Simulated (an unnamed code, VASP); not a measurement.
## RbCl in VASP and in the unnamed code

INCAR

```
SYSTEM = RbCl
  ALGO = Fast
  EDIFF = 1E-6
  EDIFFG = -0.001
  ENCUT = 600
  GGA = PS
  IBRION = 2
  ISIF = 3
  ISMEAR = 0
  LASPH = .TRUE.
  LCHARG = .FALSE.
  LREAL = .FALSE.
  LWAVE = .FALSE.
  NELM = 60
  NSW = 80
  PREC = Accurate
  SIGMA = 0.01
```

Contents of KPOINTS:

```
k-points
0
G
  6 6 6
  0 0 0
```

POSCAR

```
RbCl
1.0
    3.8864203870      0.0000000000      0.0000000000
    0.0000000000      3.8864203870      0.0000000000
    0.0000000000      0.0000000000      3.8864203870
Rb Cl
1 1
Direct
    0.0000000000      0.0000000000      0.0000000000
    0.5000000000      0.5000000000      0.5000000000
```

Input for the unnamed code:

```yaml
crystal:
  lattice:
    - [3.8864203881, 0.0, 0.0]
    - [0.0, 3.8864203881, 0.0]
    - [0.0, 0.0, 3.8864203881]
  atoms:
    - { symbol: Rb, position: [0.0, 0.0, 0.0] }
    - { symbol: Cl, position: [0.5, 0.5, 0.5] }
basis:
  ecutwfc: 420
kpoints:
  mp_grid: { grid: [6, 6, 6] }
hamiltonian:
  xc: pbesol
scf:
  occupations: { method: fixed }
output:
  forces: true
  stress: true
  eigenvalues: true
relax:
  adjacent_minimum: "off"
  f_tol: 0.001
  max_steps: 60
  cell: { stress_tol: 0.01 }
```

Alike in both runs: task relaxation of cell and atoms; functional PBEsol; k mesh 6 × 6 × 6; no spin polarisation.

|  | VASP | unnamed code |
| --- | --- | --- |
| version | VASP 6.6.1 | unnamed code |
| potentials or method | VASP PAW PBE potentials, release 64 (Rb_sv, Cl) | scalar-relativistic, plane waves, PAW |
| plane-wave cutoff (eV) | 600 | 420 |
| occupations | gaussian, width 0.01 eV | fixed |
| valence electrons in the cell | 16 | 16 |

VASP gave:

```
gap on the k mesh at the Fermi level, each at its own relaxed structure (eV) : 4.92
relaxed volume (Å³/atom)                                                     : 29.46
relaxed cell length with the largest relative difference (Å)                 : 3.891
```

Problem. What did the unnamed code give for the same quantities?

Solution. gap on the k mesh at the Fermi level, each at its own relaxed structure (eV): 4.94; relaxed volume (Å³/atom): 29.36; relaxed cell length with the largest relative difference (Å): 3.887.

Caveats: the PAW data sets were made with another functional, which shifts forces and pressure a little (VASP). Zero-point motion and thermal expansion aren't in these numbers. A k mesh can miss the band edges.
